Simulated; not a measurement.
**NiTe (P6_3/mmc): one cell, many starting occupations (series 2)**

Aim: start the open shells of NiTe (P6_3/mmc) from different occupation matrices at one fixed cell, and see in which states the SCF ends. Cell and atoms stay fixed.

Method: DFT LDA+U (U = 4 eV, J = 0.9 eV on Ni d), plane waves, PAW.

## 1. Starting point

Symmetry: P6_3/mmc, No. 194, hexagonal system. The conventional cell has a = 3.957 Å, b = 3.957 Å, c = 5.354 Å, α = 90.00°, β = 90.00°, γ = 120.00°. Ni (site symmetry -3m) is surrounded by 6 Te at 2.65 Å and 2 Ni at 2.68 Å. Te (site symmetry -6m2) has 6 Ni at 2.65 Å as nearest neighbours.

As a file:

```cif
data_structure
_symmetry_space_group_name_H-M 'P6_3/mmc'
_symmetry_Int_Tables_number 194
_cell_length_a 3.9570
_cell_length_b 3.9570
_cell_length_c 5.3540
_cell_angle_alpha 90.000
_cell_angle_beta 90.000
_cell_angle_gamma 120.000
_cell_volume 72.60
loop_
_atom_site_label
_atom_site_type_symbol
_atom_site_symmetry_multiplicity
_atom_site_Wyckoff_symbol
_atom_site_fract_x
_atom_site_fract_y
_atom_site_fract_z
_atom_site_occupancy
Ni1 Ni 2 a 0.00000 0.00000 0.00000 1
Te1 Te 2 c 0.33333 0.66667 0.25000 1
```

Magnetic order typed: ferromagnetic.

The runs: random orbitals: single harmonics, second filling; random orbitals: fully mixed, first filling; random orbitals: single harmonics, first filling; random orbitals: fully mixed, one electron fewer; random orbitals: drawn by pairs, second filling.

An earlier series on this cell reached its lowest free state from «from atoms, symmetry kept, no search», perhaps among other starts.

## 2. Random orbitals: single harmonics, second filling

input.yaml reads:

```yaml
crystal:
  lattice:
    - [3.95699875, 0.0, 0.0]
    - [-1.97849938, 3.42686144, 0.0]
    - [0.0, 0.0, 5.35399979]
  atoms:
    - { symbol: Ni, position: [0.0, 0.0, 0.0], spin: 0.3 }
    - { symbol: Ni, position: [0.0, 0.0, 0.5], spin: 0.3 }
    - { symbol: Te, position: [0.3333333333, 0.6666666667, 0.25] }
    - { symbol: Te, position: [0.6666666667, 0.3333333333, 0.75] }
basis:
  ecutwfc: 420
  ecutrho_ratio: 4
kpoints:
  mp_grid: { grid: [6, 6, 4] }
hamiltonian:
  xc: lda
  hubbard:
    sites:
      - { site: 0, l: d, u: 4.0, j: 0.9, starting_ns: [{ spin: up, occupation_matrix: s0up }, { spin: down, occupation_matrix: s0down }] }
      - { site: 1, l: d, u: 4.0, j: 0.9, starting_ns: [{ spin: up, occupation_matrix: s1up }, { spin: down, occupation_matrix: s1down }] }
    occupation_matrices:
      s0up:
        matrix:
          - [0.97, 0.0, 0.0, 0.0, 0.0]
          - [0.0, 0.02, 0.0, 0.0, 0.0]
          - [0.0, 0.0, 0.97, 0.0, 0.0]
          - [0.0, 0.0, 0.0, 0.97, 0.0]
          - [0.0, 0.0, 0.0, 0.0, 0.97]
      s0down:
        matrix:
          - [0.97, 0.0, 0.0, 0.0, 0.0]
          - [0.0, 0.97, 0.0, 0.0, 0.0]
          - [0.0, 0.0, 0.97, 0.0, 0.0]
          - [0.0, 0.0, 0.0, 0.97, 0.0]
          - [0.0, 0.0, 0.0, 0.0, 0.02]
      s1up:
        matrix:
          - [0.97, 0.0, 0.0, 0.0, 0.0]
          - [0.0, 0.97, 0.0, 0.0, 0.0]
          - [0.0, 0.0, 0.97, 0.0, 0.0]
          - [0.0, 0.0, 0.0, 0.02, 0.0]
          - [0.0, 0.0, 0.0, 0.0, 0.97]
      s1down:
        matrix:
          - [0.97, 0.0, 0.0, 0.0, 0.0]
          - [0.0, 0.97, 0.0, 0.0, 0.0]
          - [0.0, 0.0, 0.02, 0.0, 0.0]
          - [0.0, 0.0, 0.0, 0.97, 0.0]
          - [0.0, 0.0, 0.0, 0.0, 0.97]
    ns_hold: { iters: 12 }
scf:
  occupations: { method: gaussian, width: 0.05 }
  lower_state_search: "off"
  max_iter: 150
output:
  forces: true
  stress: true
  eigenvalues: true
  populations: true
  hubbard: { sites: [{ site: 0, l: d }, { site: 1, l: d }] }
magnetization:
  spin_polarized: true
```

The typed matrices put 0.97 on the chosen orbitals and 0.02 on the others, and are held for 12 cycles.

On the command line:

```sh
> dft run input.yaml --threads 2 --pin off --max-ram 3072MiB --backend cpu --events-out ev --progress --plain --runs-dir out
```

Output (excerpt; [...] marks lines left out):

```text
Warning: crystal.symmetry: narrowed to the stabiliser of the occupation matrices — unitary ops 24 → 4; lowered by the specified shells (site 0, l: d), (site 1, l: d); largest admitted image defect 2.8e-9, smallest excluded 7.1e-1 — at a splitting's scale: the group the occupation [...]
Warning: RAYON_NUM_THREADS=2 ignored (pool sized by the plan → 2); use --threads N
Ni: projections on atomic orbitals take those of the free atom [Ne] 3s2 3p6 3d8 4s2, of charge +0.00 (hamiltonian.pseudopotentials.projection_atoms); the dataset's partial waves leave at most 1.6e-6 of an orbital's norm unspanned inside its sphere
Te: projections on atomic orbitals take those of the free atom [Kr] 4d10 5s2 5p4, of charge +0.00 (hamiltonian.pseudopotentials.projection_atoms); the dataset's partial waves leave at most 7.8e-6 of an orbital's norm unspanned inside its sphere
[...]
Pseudopotentials: kind: paw
Pseudopotential: Ni, paw, valence charge 18, recommended cutoff 420 eV (normal), Ni.paw
Pseudopotential: Te, paw, valence charge 16, recommended cutoff 420 eV (normal), Te.paw
Functional definition: SPW92
[...]
Crystal: 4 atoms, lattice volume = 72.601 Å³
Basis set: ecut = 420 eV, 1421 PW (Γ)
Bands: 42, of which v1, the nominal top of the filled ones, is band 34 counted from 1 (33 counted from 0)
Symmetry: 4 space group operations
k-points: 47 of 144
[...]
Starting moments: Σ|m| = 0.6 μB on 2 of 4 sites
[...]
SCF iter   1: F=—  HF=-25198.604393 eV  |F-HF|=—  |Δ(HF+E_count)|=         —  Δρ=1.10e-1 (↑7.47e-2 ↓1.10e-1)  dr2=2.30e1  dr2_m=2.84e-1  M=0.117 μB ∫|m|=0.332 μB  β_m=0.30  ethr=3.10e-3  ⟨swp⟩=6.5  Hψ=14553  notcnv=0  defer=29
[...]
WARN: hamiltonian.hubbard: on 4 of 4 specified blocks the occupation matrix of this SCF's result fails the test of the specified filling. At site 0 ↑ (sites count from 0 in the list of atoms of the cell that this SCF solves) the least filled combination of the orbitals specified full has [...]
  atom   4  Te    -0.00000000     0.00000021    -0.00000199
[...]
--- Stress (GPa, compression-positive) ---
       -5.360516       0.000000       0.000000
        0.000000      -5.360593      -0.000028
        0.000000      -0.000028      -8.226311
  P = ⅓ Tr σ = -6.3158 GPa (-63.158 kbar)
--- Band table (eV; the first three rows and the last of 94) ---
[...]
Occupation matrices written to <dir>
--- Löwdin populations: 4 sites ---
  site symbol       q [e]    m [muB]
     0     Ni     17.7113     0.1369
     1     Ni     17.7113     0.1369
     2     Te     16.0264     0.0671
     3     Te     16.0264     0.0671
  spilling = 0.007715 (of n_electrons = 68.000000)
--- Occupation matrices: 2 shells (run DFT+U table (all-electron-ortho-atomic); ε = 1.23e-3) ---
  Ni0 d_3D: site group D3d (-3m)
  Ni0 d_3D up     Tr n = 4.5913  λ = 0.862 0.862 0.937 0.965 0.965  [2× xz 0.26 Eg(1.00) | z2 1.00 A1g(1.00) | 2× xy 0.26 Eg(1.00)]
  Ni0 d_3D dn     Tr n = 4.4609  λ = 0.805 0.805 0.927 0.961 0.961  [2× xz 0.29 Eg(1.00) | z2 1.00 A1g(1.00) | 2× xy 0.29 Eg(1.00)]
  specified occupation → Ni0 d_3D up: matrix, ‖Δ‖_F = 0.9035, Tr Δ = -0.6913, displaced = 0.5489, d_λ = 0.8492; orbital distance = 0.9913
  specified occupation → Ni0 d_3D dn: matrix, ‖Δ‖_F = 0.9037, Tr Δ = -0.5609, displaced = 0.6008, d_λ = 0.8036; orbital distance = 1.0372
  Ni1 d_3D: site group D3d (-3m)
  Ni1 d_3D up     Tr n = 4.5913  λ = 0.862 0.862 0.937 0.965 0.965  [2× yz 0.26 Eg(1.00) | z2 1.00 A1g(1.00) | 2× x2-y2 0.26 Eg(1.00)]
  Ni1 d_3D dn     Tr n = 4.4609  λ = 0.805 0.805 0.927 0.961 0.961  [2× xz 0.29 Eg(1.00) | z2 1.00 A1g(1.00) | 2× xy 0.29 Eg(1.00)]
  specified occupation → Ni1 d_3D up: matrix, ‖Δ‖_F = 0.9073, Tr Δ = -0.6913, displaced = 0.5525, d_λ = 0.8492; orbital distance = 1.0086
  specified occupation → Ni1 d_3D dn: matrix, ‖Δ‖_F = 0.8784, Tr Δ = -0.5609, displaced = 0.5775, d_λ = 0.8036; orbital distance = 0.9614
  Tr n, λ and their labels are of the run-group-symmetrised matrices; stabiliser: 24 of 48 elements of G0×{1,Θ} (closed), max defect 2.1e-5 at τ = 2.6e-4
```

Run time: 21 s. Hardware: 2 threads of Intel Xeon 6975P-C (Granite Rapids), shared host; peak memory 0.61 GiB.

Result: no gap, pressure -6.3 GPa, moments in spheres Ni 0.15 μB, largest force component 0.00 eV/Å, 4 symmetry operations imposed. The program reports that the typed filling wasn't kept.

How the shells are filled (orbitals counted by the eigenvalues of the occupation matrices):

| shell | channel | electrons | over 0.8 | 0.2 to 0.8 | under 0.2 |
| --- | --- | --- | --- | --- | --- |
| Ni 3d (atom 1) | up | 4.59 | 5 | 0 | 0 |
| Ni 3d (atom 1) | down | 4.46 | 5 | 0 | 0 |

## 3. Random orbitals: fully mixed, first filling

input.yaml reads:

```yaml
crystal:
  lattice:
    - [3.95699875, 0.0, 0.0]
    - [-1.97849938, 3.42686144, 0.0]
    - [0.0, 0.0, 5.35399979]
  atoms:
    - { symbol: Ni, position: [0.0, 0.0, 0.0], spin: 2.0 }
    - { symbol: Ni, position: [0.0, 0.0, 0.5], spin: 2.0 }
    - { symbol: Te, position: [0.3333333333, 0.6666666667, 0.25] }
    - { symbol: Te, position: [0.6666666667, 0.3333333333, 0.75] }
basis:
  ecutwfc: 420
  ecutrho_ratio: 4
kpoints:
  mp_grid: { grid: [6, 6, 4] }
hamiltonian:
  xc: lda
  hubbard:
    sites:
      - { site: 0, l: d, u: 4.0, j: 0.9, starting_ns: [{ spin: up, occupation_matrix: s0up }, { spin: down, occupation_matrix: s0down }] }
      - { site: 1, l: d, u: 4.0, j: 0.9, starting_ns: [{ spin: up, occupation_matrix: s1up }, { spin: down, occupation_matrix: s1down }] }
    occupation_matrices:
      s0up:
        matrix:
          - [0.97, 0.0, 0.0, 0.0, 0.0]
          - [0.0, 0.97, 0.0, 0.0, 0.0]
          - [0.0, 0.0, 0.97, 0.0, 0.0]
          - [0.0, 0.0, 0.0, 0.97, 0.0]
          - [0.0, 0.0, 0.0, 0.0, 0.97]
      s0down:
        matrix:
          - [0.76512, -0.05709, 0.05597, 0.02393, -0.3817]
          - [-0.05709, 0.26558, -0.25897, -0.31401, -0.06375]
          - [0.05597, -0.25897, 0.84522, -0.13442, 0.12128]
          - [0.02393, -0.31401, -0.13442, 0.81785, 0.06443]
          - [-0.3817, -0.06375, 0.12128, 0.06443, 0.25624]
      s1up:
        matrix:
          - [0.97, 0.0, 0.0, 0.0, 0.0]
          - [0.0, 0.97, 0.0, 0.0, 0.0]
          - [0.0, 0.0, 0.97, 0.0, 0.0]
          - [0.0, 0.0, 0.0, 0.97, 0.0]
          - [0.0, 0.0, 0.0, 0.0, 0.97]
      s1down:
        matrix:
          - [0.95555, -0.0907, 0.01862, -0.02783, 0.06462]
          - [-0.0907, 0.40009, 0.09352, -0.18932, 0.40472]
          - [0.01862, 0.09352, 0.26721, -0.39204, -0.10465]
          - [-0.02783, -0.18932, -0.39204, 0.6467, 0.11091]
          - [0.06462, 0.40472, -0.10465, 0.11091, 0.68046]
    ns_hold: { iters: 12 }
scf:
  occupations: { method: gaussian, width: 0.05 }
  lower_state_search: "off"
  max_iter: 150
output:
  forces: true
  stress: true
  eigenvalues: true
  populations: true
  hubbard: { sites: [{ site: 0, l: d }, { site: 1, l: d }] }
magnetization:
  spin_polarized: true
```

The typed matrices put 0.97 on the chosen orbitals and 0.02 on the others, and are held for 12 cycles.

On the command line:

```sh
> dft run input.yaml --threads 2 --pin off --max-ram 3072MiB --backend cpu --events-out ev --progress --plain --runs-dir out
```

Output (excerpt; [...] marks lines left out):

```text
Warning: crystal.symmetry: narrowed to the stabiliser of the occupation matrices — unitary ops 24 → 2; lowered by the specified shells (site 0, l: d), (site 1, l: d); largest admitted image defect 4.4e-16, smallest excluded 5.6e-1 — at a splitting's scale: the group the occupation [...]
Warning: RAYON_NUM_THREADS=2 ignored (pool sized by the plan → 2); use --threads N
Ni: projections on atomic orbitals take those of the free atom [Ne] 3s2 3p6 3d8 4s2, of charge +0.00 (hamiltonian.pseudopotentials.projection_atoms); the dataset's partial waves leave at most 1.6e-6 of an orbital's norm unspanned inside its sphere
Te: projections on atomic orbitals take those of the free atom [Kr] 4d10 5s2 5p4, of charge +0.00 (hamiltonian.pseudopotentials.projection_atoms); the dataset's partial waves leave at most 7.8e-6 of an orbital's norm unspanned inside its sphere
[...]
[... 4 set-up lines as earlier in the session ...]
[...]
Crystal: 4 atoms, lattice volume = 72.601 Å³
[...]
WARN: hamiltonian.hubbard: on 2 of 4 specified blocks the occupation matrix of this SCF's result fails the test of the specified filling. At site 0 ↓ (sites count from 0 in the list of atoms of the cell that this SCF solves) the least filled combination of the orbitals specified full has [...]
  spilling = 0.007715 (of n_electrons = 68.000000)
--- Occupation matrices: 2 shells (run DFT+U table (all-electron-ortho-atomic); ε = 1.13e-3) ---
  Ni0 d_3D: site group D3d (-3m)
  Ni0 d_3D up     Tr n = 4.5913  λ = 0.862 0.862 0.937 0.965 0.965  [2× yz 0.26 Eg(1.00) | z2 1.00 A1g(1.00) | 2× x2-y2 0.26 Eg(1.00)]
  Ni0 d_3D dn     Tr n = 4.4609  λ = 0.805 0.805 0.927 0.961 0.961  [2× yz 0.29 Eg(1.00) | z2 1.00 A1g(1.00) | 2× x2-y2 0.29 Eg(1.00)]
  specified occupation → Ni0 d_3D up: matrix, ‖Δ‖_F = 0.1569, Tr Δ = +0.2587, displaced = 0.1294, d_λ = 0.1569; orbital distance = 0.0000
  specified occupation → Ni0 d_3D dn: matrix, ‖Δ‖_F = 1.2205, Tr Δ = -1.5109, displaced = 0.9544, d_λ = 1.1114; orbital distance = 1.3450
  Ni1 d_3D: site group D3d (-3m)
  Ni1 d_3D up     Tr n = 4.5913  λ = 0.862 0.862 0.937 0.965 0.965  [2× yz 0.26 Eg(1.00) | z2 1.00 A1g(1.00) | 2× x2-y2 0.26 Eg(1.00)]
  Ni1 d_3D dn     Tr n = 4.4609  λ = 0.805 0.805 0.927 0.961 0.961  [2× yz 0.29 Eg(1.00) | z2 1.00 A1g(1.00) | 2× x2-y2 0.29 Eg(1.00)]
  specified occupation → Ni1 d_3D up: matrix, ‖Δ‖_F = 0.1569, Tr Δ = +0.2587, displaced = 0.1294, d_λ = 0.1569; orbital distance = 0.0000
  specified occupation → Ni1 d_3D dn: matrix, ‖Δ‖_F = 1.2303, Tr Δ = -1.5109, displaced = 0.9638, d_λ = 1.1114; orbital distance = 1.3724
  Tr n, λ and their labels are of the run-group-symmetrised matrices; stabiliser: 24 of 48 elements of G0×{1,Θ} (closed), max defect 2.2e-5 at τ = 2.4e-4
```

Run time: 35 s. Hardware: 2 threads of Intel Xeon 6975P-C (Granite Rapids), shared host; peak memory 0.75 GiB.

End state: no gap, pressure -6.3 GPa, moments in spheres Ni 0.15 μB, largest force component 0.00 eV/Å, 2 symmetry operations imposed. The program reports that the typed filling wasn't kept.

How the shells are filled (orbitals counted by the eigenvalues of the occupation matrices):

| shell | channel | electrons | over 0.8 | 0.2 to 0.8 | under 0.2 |
| --- | --- | --- | --- | --- | --- |
| Ni 3d (atom 1) | up | 4.59 | 5 | 0 | 0 |
| Ni 3d (atom 1) | down | 4.46 | 5 | 0 | 0 |

## 4. Random orbitals: single harmonics, first filling

input.yaml, as its differences from that of step 3:

```diff
@@ -31,7 +31,7 @@
         matrix:
-          - [0.76512, -0.05709, 0.05597, 0.02393, -0.3817]
-          - [-0.05709, 0.26558, -0.25897, -0.31401, -0.06375]
-          - [0.05597, -0.25897, 0.84522, -0.13442, 0.12128]
-          - [0.02393, -0.31401, -0.13442, 0.81785, 0.06443]
-          - [-0.3817, -0.06375, 0.12128, 0.06443, 0.25624]
+          - [0.97, 0.0, 0.0, 0.0, 0.0]
+          - [0.0, 0.97, 0.0, 0.0, 0.0]
+          - [0.0, 0.0, 0.02, 0.0, 0.0]
+          - [0.0, 0.0, 0.0, 0.97, 0.0]
+          - [0.0, 0.0, 0.0, 0.0, 0.02]
       s1up:
@@ -45,7 +45,7 @@
         matrix:
-          - [0.95555, -0.0907, 0.01862, -0.02783, 0.06462]
-          - [-0.0907, 0.40009, 0.09352, -0.18932, 0.40472]
-          - [0.01862, 0.09352, 0.26721, -0.39204, -0.10465]
-          - [-0.02783, -0.18932, -0.39204, 0.6467, 0.11091]
-          - [0.06462, 0.40472, -0.10465, 0.11091, 0.68046]
+          - [0.97, 0.0, 0.0, 0.0, 0.0]
+          - [0.0, 0.97, 0.0, 0.0, 0.0]
+          - [0.0, 0.0, 0.02, 0.0, 0.0]
+          - [0.0, 0.0, 0.0, 0.97, 0.0]
+          - [0.0, 0.0, 0.0, 0.0, 0.02]
     ns_hold: { iters: 12 }
```

The typed matrices put 0.97 on the chosen orbitals and 0.02 on the others, and are held for 12 cycles.

On the command line:

```sh
> dft run input.yaml --threads 2 --pin off --max-ram 3072MiB --backend cpu --events-out ev --progress --plain --runs-dir out
```

Output (excerpt; [...] marks lines left out):

```text
Warning: crystal.symmetry: narrowed to the stabiliser of the occupation matrices — unitary ops 24 → 8; lowered by the specified shells (site 0, l: d), (site 1, l: d); largest admitted image defect 2.8e-9, smallest excluded 7.1e-1 — at a splitting's scale: the group the occupation [...]
Warning: RAYON_NUM_THREADS=2 ignored (pool sized by the plan → 2); use --threads N
Ni: projections on atomic orbitals take those of the free atom [Ne] 3s2 3p6 3d8 4s2, of charge +0.00 (hamiltonian.pseudopotentials.projection_atoms); the dataset's partial waves leave at most 1.6e-6 of an orbital's norm unspanned inside its sphere
Te: projections on atomic orbitals take those of the free atom [Kr] 4d10 5s2 5p4, of charge +0.00 (hamiltonian.pseudopotentials.projection_atoms); the dataset's partial waves leave at most 7.8e-6 of an orbital's norm unspanned inside its sphere
[...]
[... 4 set-up lines as earlier in the session ...]
[...]
Crystal: 4 atoms, lattice volume = 72.601 Å³
[...]
WARN: hamiltonian.hubbard: on 2 of 4 specified blocks the occupation matrix of this SCF's result fails the test of the specified filling. At site 0 ↓ (sites count from 0 in the list of atoms of the cell that this SCF solves) the least filled combination of the orbitals specified full has [...]
  spilling = 0.007715 (of n_electrons = 68.000000)
--- Occupation matrices: 2 shells (run DFT+U table (all-electron-ortho-atomic); ε = 1.06e-3) ---
  Ni0 d_3D: site group D3d (-3m)
  Ni0 d_3D up     Tr n = 4.5913  λ = 0.862 0.862 0.937 0.965 0.965  [2× xz 0.26 Eg(1.00) | z2 1.00 A1g(1.00) | 2× xy 0.26 Eg(1.00)]
  Ni0 d_3D dn     Tr n = 4.4609  λ = 0.805 0.805 0.927 0.961 0.961  [2× yz 0.29 Eg(1.00) | z2 1.00 A1g(1.00) | 2× x2-y2 0.29 Eg(1.00)]
  specified occupation → Ni0 d_3D up: matrix, ‖Δ‖_F = 0.1569, Tr Δ = +0.2587, displaced = 0.1294, d_λ = 0.1569; orbital distance = 0.0000
  specified occupation → Ni0 d_3D dn: matrix, ‖Δ‖_F = 1.2377, Tr Δ = -1.5109, displaced = 0.9837, d_λ = 1.1114; orbital distance = 1.4142
  Ni1 d_3D: site group D3d (-3m)
  Ni1 d_3D up     Tr n = 4.5913  λ = 0.862 0.862 0.937 0.965 0.965  [2× xz 0.26 Eg(1.00) | z2 1.00 A1g(1.00) | 2× xy 0.26 Eg(1.00)]
  Ni1 d_3D dn     Tr n = 4.4609  λ = 0.805 0.805 0.927 0.961 0.961  [2× yz 0.29 Eg(1.00) | z2 1.00 A1g(1.00) | 2× x2-y2 0.29 Eg(1.00)]
  specified occupation → Ni1 d_3D up: matrix, ‖Δ‖_F = 0.1569, Tr Δ = +0.2587, displaced = 0.1294, d_λ = 0.1569; orbital distance = 0.0000
  specified occupation → Ni1 d_3D dn: matrix, ‖Δ‖_F = 1.2377, Tr Δ = -1.5109, displaced = 0.9837, d_λ = 1.1114; orbital distance = 1.4142
  Tr n, λ and their labels are of the run-group-symmetrised matrices; stabiliser: 24 of 48 elements of G0×{1,Θ} (closed), max defect 3.2e-6 at τ = 2.3e-4
```

It took 18 s on 2 threads of Intel Xeon 6975P-C (Granite Rapids), shared host; peak memory 0.56 GiB.

It ends with no gap, pressure -6.3 GPa, moments in spheres Ni 0.15 μB, largest force component 0.00 eV/Å, 8 symmetry operations imposed. The program reports that the typed filling wasn't kept.

The shells' filling, with natural orbitals sorted by occupation:

| shell | channel | electrons | over 0.8 | 0.2 to 0.8 | under 0.2 |
| --- | --- | --- | --- | --- | --- |
| Ni 3d (atom 1) | up | 4.59 | 5 | 0 | 0 |
| Ni 3d (atom 1) | down | 4.46 | 5 | 0 | 0 |

[end of part 1 of 2]
